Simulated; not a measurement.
What is wrong with this input? (CaIn)

Intended: CaIn, PBE, plane waves and PAW. The input:

```yaml
crystal:
  lattice:
    - [3.84336532, 0.0, 0.0]
    - [0.0, 3.84336532, 0.0]
    - [0.0, 0.0, 3.84336532]
  atoms:
    - { symbol: Ca, position: [0.0, 0.0, 0.0] }
    - { symbol: In, position: [0.5, 0.5, 0.5] }
basis:
  ecutwfc: 420
kpoints:
  mp_grid: { grid: [12, 12, 12] }
hamiltonian:
  xc: pbe
scf:
  occupations: { method: gaussian, width: 0.1 }
  n_extra_bands: 0
output:
  forces: true
  stress: true
  eigenvalues: true
```

From the log:

```text
Error: inconsistent input (scf.n_extra_bands, scf.occupations.method): n_bands = 12 leaves no empty band above the 12 bands per channel that the deck's 23 electrons occupy, and the occupations search for the Fermi level (a smearing at a finite width, or tetrahedra): a level found among occupied bands alone can fill a metal as an insulator …
```

Question: What is the cause?
A. One k-point for a metal
B. A Hubbard U on a shell that the atom lacks
C. No empty bands beside a smearing
D. A relaxation cut at too few steps
E. Cartesian positions typed as fractional ones

Answer: C. A smearing spreads electrons over states above the Fermi level, and these must be among the bands solved. The cure is more bands.

The change to the input:

```diff
 scf:
-  n_extra_bands: 0
```

The mended run converges, with a pressure of 0.53 GPa, no gap.